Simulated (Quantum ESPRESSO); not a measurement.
# LuNi2B2C (I4/mmm) in Quantum ESPRESSO: band structure with PBE

Aim: the band structure of LuNi2B2C with PBE.

All numbers are computed with Quantum ESPRESSO 7.5; they aren't measurements. Logs are shortened: lines on timing, memory, paths and dates and some standing lists are left out, and cuts for length are marked.

### 1 The crystal as given

Symmetry: I4/mmm, No. 139, tetragonal system. Conventional cell: a = 3.466 Å, b = 3.466 Å, c = 10.546 Å, α = 90.00°, β = 90.00°, γ = 90.00°. Lu (site symmetry 4/mmm) is surrounded by 4 C at 2.45 Å. Ni (site symmetry -4m2) has 4 B at 2.08 Å as nearest neighbours. Around C (site symmetry 4/mmm) lie 2 B at 1.49 Å. B (site symmetry 4mm) has 1 C at 1.49 Å as nearest neighbours.

The cell is a database's computed one.

### 2 Band structure, PBE, collinear spin, ferromagnetic start

pw.in reads:

```
&CONTROL
  calculation = 'scf'
  prefix = 'pwscf'
  outdir = './tmp'
  pseudo_dir = './pseudo'
  tprnfor = .true.
  tstress = .true.
  disk_io = 'low'
/
&SYSTEM
  ibrav = 0
  A = 5.81490896
  nat = 6
  ntyp = 4
  ecutwfc = 55
  ecutrho = 440
  nbnd = 50
  occupations = 'smearing'
  smearing = 'fd'
  degauss = 0.00367493
  nspin = 2
  starting_magnetization(1) = 0
  starting_magnetization(2) = 0.0556
  starting_magnetization(3) = 0
  starting_magnetization(4) = 0
/
&ELECTRONS
  conv_thr = 1.2d-09
  electron_maxstep = 120
  mixing_beta = 0.3
/
ATOMIC_SPECIES
Lu   174.9668 Lu.paw.z_25.atompaw.wentzcovitch.v1.2.upf
Ni    58.6934 ni_pbe_v1.4.uspp.F.UPF
C     12.0110 C.pbe-n-kjpaw_psl.1.0.0.UPF
B     10.8100 b_pbe_v1.4.uspp.F.UPF
CELL_PARAMETERS alat
  -0.2980283977    0.2980283977    0.9068396490
   0.2980283977   -0.2980283977    0.9068396490
   0.2980283977    0.2980283977   -0.9068396490
ATOMIC_POSITIONS alat
Lu     0.0000000000    0.0000000000    0.0000000000
Ni     0.2980283977    0.0000000000    0.4534198245
Ni     0.0000000000    0.2980283977    0.4534198245
C      0.0000000000    0.0000000000    0.9068396490
B      0.0000000000    0.0000000000    1.1625357837
B      0.0000000000    0.0000000000    0.6511435142
K_POINTS automatic
9 9 9 0 0 0
```

pp_density.in reads:

```
&INPUTPP
  prefix = 'pwscf'
  outdir = './tmp'
  filplot = 'density.dat'
  plot_num = 0
/
&PLOT
  nfile = 1
  filepp(1) = 'density.dat'
  iflag = 3
  output_format = 6
  fileout = 'density.cube'
/
```

pp_potential.in reads:

```
&INPUTPP
  prefix = 'pwscf'
  outdir = './tmp'
  filplot = 'potential.dat'
  plot_num = 11
/
&PLOT
  nfile = 1
  filepp(1) = 'potential.dat'
  iflag = 3
  output_format = 6
  fileout = 'potential.cube'
/
```

pp_spin.in reads:

```
&INPUTPP
  prefix = 'pwscf'
  outdir = './tmp'
  filplot = 'spin.dat'
  plot_num = 6
/
&PLOT
  nfile = 1
  filepp(1) = 'spin.dat'
  iflag = 3
  output_format = 6
  fileout = 'spin.cube'
/
```

bands.in reads:

```
&CONTROL
  calculation = 'bands'
  prefix = 'pwscf'
  outdir = './tmp'
  pseudo_dir = './pseudo'
  disk_io = 'low'
  verbosity = 'high'
/
&SYSTEM
  ibrav = 0
  A = 5.81490896
  nat = 6
  ntyp = 4
  ecutwfc = 55
  ecutrho = 440
  nbnd = 50
  occupations = 'smearing'
  smearing = 'fd'
  degauss = 0.00367493
  nspin = 2
  starting_magnetization(1) = 0
  starting_magnetization(2) = 0.0556
  starting_magnetization(3) = 0
  starting_magnetization(4) = 0
/
&ELECTRONS
  conv_thr = 1d-08
  electron_maxstep = 120
  mixing_beta = 0.3
  diago_full_acc = .true.
/
ATOMIC_SPECIES
Lu   174.9668 Lu.paw.z_25.atompaw.wentzcovitch.v1.2.upf
Ni    58.6934 ni_pbe_v1.4.uspp.F.UPF
C     12.0110 C.pbe-n-kjpaw_psl.1.0.0.UPF
B     10.8100 b_pbe_v1.4.uspp.F.UPF
CELL_PARAMETERS alat
  -0.2980283977    0.2980283977    0.9068396490
   0.2980283977   -0.2980283977    0.9068396490
   0.2980283977    0.2980283977   -0.9068396490
ATOMIC_POSITIONS alat
Lu     0.0000000000    0.0000000000    0.0000000000
Ni     0.2980283977    0.0000000000    0.4534198245
Ni     0.0000000000    0.2980283977    0.4534198245
C      0.0000000000    0.0000000000    0.9068396490
B      0.0000000000    0.0000000000    1.1625357837
B      0.0000000000    0.0000000000    0.6511435142
K_POINTS crystal
60
 0.0000000000  0.0000000000  0.0000000000 1
-0.0555555556  0.0555555556  0.0000000000 1
-0.1111111111  0.1111111111  0.0000000000 1
-0.1666666667  0.1666666667  0.0000000000 1
-0.2222222222  0.2222222222  0.0000000000 1
-0.2777777778  0.2777777778  0.0000000000 1
-0.3333333333  0.3333333333  0.0000000000 1
-0.3888888889  0.3888888889  0.0000000000 1
-0.4444444444  0.4444444444  0.0000000000 1
-0.5000000000  0.5000000000  0.0000000000 1
-0.5000000000  0.5000000000 -0.0540037975 1
-0.4628336498  0.4628336498 -0.0911701477 1
-0.4256672996  0.4256672996 -0.1283364979 1
-0.3885009494  0.3885009494 -0.1655028481 1
-0.3513345992  0.3513345992 -0.2026691983 1
-0.3141682489  0.3141682489 -0.2398355485 1
-0.2770018987  0.2770018987 -0.2770018987 1
-0.2374301989  0.2374301989 -0.2374301989 1
-0.1978584991  0.1978584991 -0.1978584991 1
-0.1582867993  0.1582867993 -0.1582867993 1
-0.1187150995  0.1187150995 -0.1187150995 1
-0.0791433996  0.0791433996 -0.0791433996 1
-0.0395716998  0.0395716998 -0.0395716998 1
 0.0000000000  0.0000000000  0.0000000000 1
 0.1250000000  0.1250000000 -0.1250000000 1
 0.2500000000  0.2500000000 -0.2500000000 1
 0.3750000000  0.3750000000 -0.3750000000 1
 0.5000000000  0.5000000000 -0.5000000000 1
 0.4628336498  0.5371663502 -0.5371663502 1
 0.4256672996  0.5743327004 -0.5743327004 1
 0.3885009494  0.6114990506 -0.6114990506 1
 0.3513345992  0.6486654008 -0.6486654008 1
 0.3141682489  0.6858317511 -0.6858317511 1
 0.2770018987  0.7229981013 -0.7229981013 1
 0.1385009494  0.6114990506 -0.6114990506 1
 0.0000000000  0.5000000000 -0.5000000000 1
-0.0357142857  0.5357142857 -0.4642857143 1
-0.0714285714  0.5714285714 -0.4285714286 1
-0.1071428571  0.6071428571 -0.3928571429 1
-0.1428571429  0.6428571429 -0.3571428571 1
-0.1785714286  0.6785714286 -0.3214285714 1
-0.2142857143  0.7142857143 -0.2857142857 1
-0.2500000000  0.7500000000 -0.2500000000 1
-0.0979981013  0.8479981013 -0.3750000000 1
 0.0540037975  0.9459962025 -0.5000000000 1
 0.0911701477  0.9088298523 -0.5000000000 1
 0.1283364979  0.8716635021 -0.5000000000 1
 0.1655028481  0.8344971519 -0.5000000000 1
 0.2026691983  0.7973308017 -0.5000000000 1
 0.2398355485  0.7601644515 -0.5000000000 1
 0.2770018987  0.7229981013 -0.5000000000 1
 0.3141682489  0.6858317511 -0.5000000000 1
 0.3513345992  0.6486654008 -0.5000000000 1
 0.3885009494  0.6114990506 -0.5000000000 1
 0.4256672996  0.5743327004 -0.5000000000 1
 0.4628336498  0.5371663502 -0.5000000000 1
 0.5000000000  0.5000000000 -0.5000000000 1
-0.5000000000  0.5000000000  0.0000000000 1
-0.3750000000  0.6250000000 -0.1250000000 1
-0.2500000000  0.7500000000 -0.2500000000 1
```

Potentials or basis: SSSP 1.3 efficiency PBE.

The run is started by

```
$ OMP_NUM_THREADS=1 mpirun -n 2 pw.x -nk 2 -in pw.in > pw.out
$ OMP_NUM_THREADS=1 mpirun -n 1 pp.x -in pp_density.in > pp_density.out
$ OMP_NUM_THREADS=1 mpirun -n 1 pp.x -in pp_potential.in > pp_potential.out
$ OMP_NUM_THREADS=1 mpirun -n 1 pp.x -in pp_spin.in > pp_spin.out
$ OMP_NUM_THREADS=1 mpirun -n 2 pw.x -nk 2 -in bands.in > bands.out
```

pw.out:

```text
This program is part of the open-source Quantum ESPRESSO suite
     for quantum simulation of materials; please cite
         "P. Giannozzi et al., J. Phys.:Condens. Matter 21 395502 (2009);
         "P. Giannozzi et al., J. Phys.:Condens. Matter 29 465901 (2017);
         "P. Giannozzi et al., J. Chem. Phys. 152 154105 (2020);
     in publications or presentations arising from this work. More details at

     file Lu.paw.z_25.atompaw.wentzcovitch.v1.2.upf: wavefunction(s)  6S 0P 5D 0D 0F renormalized
     file C.pbe-n-kjpaw_psl.1.0.0.UPF: wavefunction(s)  2S 2P renormalized
     Message from routine setup:
     using ibrav=0 with symmetry is DISCOURAGED, use correct ibrav instead

     K-points division:     npool     =       2
     Subspace diagonalization in iterative solution of the eigenvalue problem:
     a serial algorithm will be used

     G-vector sticks info
     --------------------
     sticks:   dense  smooth     PW     G-vecs:    dense   smooth      PW
     Sum        3229    1607    515                66495    23523    4195

     Using Slab Decomposition

     bravais-lattice index     =            0
     lattice parameter (alat)  =      10.9886  a.u.
     unit-cell volume          =     427.4951 (a.u.)^3
     number of atoms/cell      =            6
     number of atomic types    =            4
     number of electrons       =        71.00
     number of Kohn-Sham states=           50
     kinetic-energy cutoff     =      55.0000  Ry
     charge density cutoff     =     440.0000  Ry
     scf convergence threshold =      1.2E-09
     mixing beta               =       0.3000
     number of iterations used =            8  plain     mixing
     Exchange-correlation=  SLA  PW   PBX  PBC
                           (   1   4   3   4   0   0   0)

     celldm(1)=  10.988585  celldm(2)=   0.000000  celldm(3)=   0.000000
     celldm(4)=   0.000000  celldm(5)=   0.000000  celldm(6)=   0.000000

     crystal axes: (cart. coord. in units of alat)
               a(1) = (  -0.298028   0.298028   0.906840 )
               a(2) = (   0.298028  -0.298028   0.906840 )
               a(3) = (   0.298028   0.298028  -0.906840 )

     reciprocal axes: (cart. coord. in units 2 pi/alat)
               b(1) = ( -0.000000  1.677692  0.551365 )
               b(2) = (  1.677692 -0.000000  0.551365 )
               b(3) = (  1.677692  1.677692  0.000000 )

     PseudoPot. # 1 for Lu read from file:
     Lu.paw.z_25.atompaw.wentzcovitch.v1.2.upf
     Pseudo is Projector augmented-wave + core cor, Zval = 25.0
     Generated using ATOMPAW code
     Shape of augmentation charge: BESSEL
     Using radial grid of 1118 points,  8 beta functions with:
                l(1) =   0
                l(2) =   0
                l(3) =   1
                l(4) =   1
                l(5) =   2
                l(6) =   2
[... 37 lines left out ...]
                l(3) =   1
                l(4) =   1
     Q(r) pseudized with  8 coefficients,  rinner =    1.100   1.100   1.100

     atomic species   valence    mass     pseudopotential
     Lu               25.00   174.96680     Lu( 1.00)
     Ni               18.00    58.69340     Ni( 1.00)
     C                 4.00    12.01100     C ( 1.00)
     B                 3.00    10.81000     B ( 1.00)

     Starting magnetic structure
     atomic species   magnetization
     Lu              0.000
     Ni              0.056
     C               0.000
     B               0.000

     16 Sym. Ops., with inversion, found

   Cartesian axes

     site n.     atom                  positions (alat units)
         1        Lu     tau(   1) = (   0.0000000   0.0000000   0.0000000  )
         2        Ni     tau(   2) = (   0.2980284   0.0000000   0.4534198  )
         3        Ni     tau(   3) = (   0.0000000   0.2980284   0.4534198  )
         4        C      tau(   4) = (   0.0000000   0.0000000   0.9068396  )
         5        B      tau(   5) = (   0.0000000   0.0000000   1.1625358  )
         6        B      tau(   6) = (   0.0000000   0.0000000   0.6511435  )

     number of k points=    75  Fermi-Dirac smearing, width (Ry)=  0.0037
                       cart. coord. in units 2pi/alat
        k(    1) = (   0.0000000   0.0000000   0.0000000), wk =   0.0013717
        k(    2) = (   0.1864103   0.1864103   0.0000000), wk =   0.0054870
        k(    3) = (   0.3728205   0.3728205   0.0000000), wk =   0.0054870
        k(    4) = (   0.5592308   0.5592308   0.0000000), wk =   0.0054870
        k(    5) = (   0.7456411   0.7456411   0.0000000), wk =   0.0054870
        k(    6) = (   0.1864103  -0.0000000   0.0612628), wk =   0.0109739
[... 67 lines left out ...]
        k(   74) = (  -0.0000000  -0.0000000   0.4901026), wk =   0.0027435
        k(   75) = (   0.0000000   1.4912822   0.0000000), wk =   0.0054870

     Dense  grid:    66495 G-vectors     FFT dimensions: (  75,  75,  75)

     Smooth grid:    23523 G-vectors     FFT dimensions: (  54,  54,  54)

     Check: negative core charge=   -0.000007
     Generating pointlists ...
     new r_m :   0.1739 (alat units)  1.9105 (a.u.) for type    1
     new r_m :   0.1475 (alat units)  1.6212 (a.u.) for type    2
     new r_m :   0.1055 (alat units)  1.1590 (a.u.) for type    3
     new r_m :   0.1055 (alat units)  1.1590 (a.u.) for type    4

     Initial potential from superposition of free atoms

     starting charge      66.9956, renormalised to      71.0000
     Starting wfcs are   70 randomized atomic wfcs
     Checking if some PAW data can be deallocated...

     Self-consistent Calculation

     iteration #  1     ecut=    55.00 Ry     beta= 0.30
     Davidson diagonalization with overlap
     ethr =  1.00E-02,  avg # of iterations =  6.7

     total energy              =   -1684.19485367 Ry
     estimated scf accuracy    <     206.37981198 Ry
[... 224 lines left out ...]
     iteration # 24     ecut=    55.00 Ry     beta= 0.30
     Davidson diagonalization with overlap
     ethr =  7.20E-12,  avg # of iterations =  3.0

     Magnetic moment per site  (integrated on atomic sphere of radius R)
     atom   1 (R=0.174)  charge= 21.7963  magn= -0.0000
     atom   2 (R=0.148)  charge= 15.7953  magn=  0.0000
     atom   3 (R=0.148)  charge= 15.7953  magn=  0.0000
     atom   4 (R=0.105)  charge=  1.8391  magn=  0.0000
     atom   5 (R=0.105)  charge=  0.8636  magn= -0.0000
     atom   6 (R=0.105)  charge=  0.8636  magn= -0.0000

     End of self-consistent calculation

     Number of k-points >= 100: set verbosity='high' to print the bands.

     the Fermi energy is    16.3954 ev

!    total energy              =   -1798.17041830 Ry
     estimated scf accuracy    <          9.8E-10 Ry
     smearing contrib. (-TS)   =      -0.00206561 Ry
     internal energy E=F+TS    =   -1798.16835270 Ry

     The total energy is F=E-TS. E is the sum of the following terms:
     one-electron contribution =    -853.02400812 Ry
     hartree contribution      =     433.22580830 Ry
     xc contribution           =    -123.40317490 Ry
     ewald contribution        =    -756.42493430 Ry
     one-center paw contrib.   =    -498.54204367 Ry

     total magnetization       =     0.00 Bohr mag/cell
     absolute magnetization    =     0.00 Bohr mag/cell

     convergence has been achieved in  24 iterations

     Forces acting on atoms (cartesian axes, Ry/au):

     atom    1 type  1   force =    -0.00000000   -0.00000000   -0.00000000
     atom    2 type  2   force =     0.00000000    0.00000000   -0.00000000
     atom    3 type  2   force =     0.00000000    0.00000000    0.00000000
     atom    4 type  3   force =     0.00000000    0.00000000   -0.00000000
     atom    5 type  4   force =    -0.00000000   -0.00000000    0.00141153
     atom    6 type  4   force =    -0.00000000    0.00000000   -0.00141153

     Total force =     0.001996     Total SCF correction =     0.000000

     Computing stress (Cartesian axis) and pressure

          total   stress  (Ry/bohr**3)                   (kbar)     P=        6.20
   0.00004178  -0.00000000  -0.00000000            6.15       -0.00       -0.00
  -0.00000000   0.00004178   0.00000000           -0.00        6.15        0.00
  -0.00000000  -0.00000000   0.00004292           -0.00       -0.00        6.31

=------------------------------------------------------------------------------=
   JOB DONE.
=------------------------------------------------------------------------------=
```

It took 28 min on 2 MPI ranks of Arm Neoverse V1, shared host; peak memory 1.2 GiB.

What came out:

| Quantity | Value |
| --- | --- |
| Free energy | -24465.3549 eV |
| Pressure | 0.6 GPa |
| Largest force | 0.036 eV/Å |
| Band gap on the k mesh | none (metal or under the smearing width) |
| Net moment | 0.00 μB per cell |
| Absolute moment | 0.00 μB per cell |
| Valence electrons inside the program's atomic spheres | Lu 21.80; Ni 15.80; C 1.84; B 0.86 |

Forces in eV/Å, atoms in the order of the input:
```
Lu   0.000  0.000  0.000
Ni   0.000  0.000  0.000
Ni   0.000  0.000  0.000
C    0.000  0.000  0.000
B    0.000  0.000  0.036
B    0.000  0.000 -0.036
```

Levels at the corners of the path, in eV from the Fermi level:
Spin up:
```tsv
point	band 32	band 33	band 34	band 35	band 36	band 37	band 38	band 39
Γ	-1.16	-1.13	-0.63	-0.63	-0.45	-0.40	-0.19	4.10
X	-2.06	-1.73	-1.48	-1.48	-1.10	0.05	1.84	3.38
Y	-1.93	-1.80	-1.49	-1.32	-1.10	0.17	1.85	2.76
S	-2.09	-2.07	-2.04	-1.87	0.88	0.92	3.03	4.16
Γ	-1.16	-1.13	-0.63	-0.63	-0.45	-0.40	-0.19	4.10
Z	-1.36	-1.36	-1.13	-0.45	0.36	2.54	2.54	2.55
S1	-2.09	-2.07	-2.04	-1.87	0.88	0.92	3.03	4.16
N	-2.19	-2.11	-2.09	-1.85	0.70	1.40	2.83	3.76
P	-2.00	-2.00	-1.48	-1.48	-0.34	-0.34	2.36	2.36
Y1	-1.93	-1.80	-1.49	-1.32	-1.10	0.17	1.85	2.76
Z	-1.36	-1.36	-1.13	-0.45	0.36	2.54	2.54	2.55
X	-2.06	-1.73	-1.48	-1.48	-1.10	0.05	1.84	3.38
P	-2.00	-2.00	-1.48	-1.48	-0.34	-0.34	2.36	2.36
```
Spin down:
```csv
point,band 32,band 33,band 34,band 35,band 36,band 37,band 38,band 39
Γ,-1.16,-1.13,-0.63,-0.63,-0.45,-0.40,-0.19,4.10
X,-2.06,-1.73,-1.48,-1.48,-1.10,0.05,1.84,3.38
Y,-1.93,-1.80,-1.49,-1.32,-1.10,0.17,1.85,2.76
S,-2.09,-2.07,-2.04,-1.87,0.88,0.92,3.03,4.16
Γ,-1.16,-1.13,-0.63,-0.63,-0.45,-0.40,-0.19,4.10
Z,-1.36,-1.36,-1.13,-0.45,0.36,2.54,2.54,2.55
S1,-2.09,-2.07,-2.04,-1.87,0.88,0.92,3.03,4.16
N,-2.19,-2.11,-2.09,-1.85,0.70,1.40,2.83,3.76
P,-2.00,-2.00,-1.48,-1.48,-0.34,-0.34,2.36,2.36
Y1,-1.93,-1.80,-1.49,-1.32,-1.10,0.17,1.85,2.76
Z,-1.36,-1.36,-1.13,-0.45,0.36,2.54,2.54,2.55
X,-2.06,-1.73,-1.48,-1.48,-1.10,0.05,1.84,3.38
P,-2.00,-2.00,-1.48,-1.48,-0.34,-0.34,2.36,2.36
```

Caveat: spin-orbit coupling is left out, which moves the levels of the heavy elements.
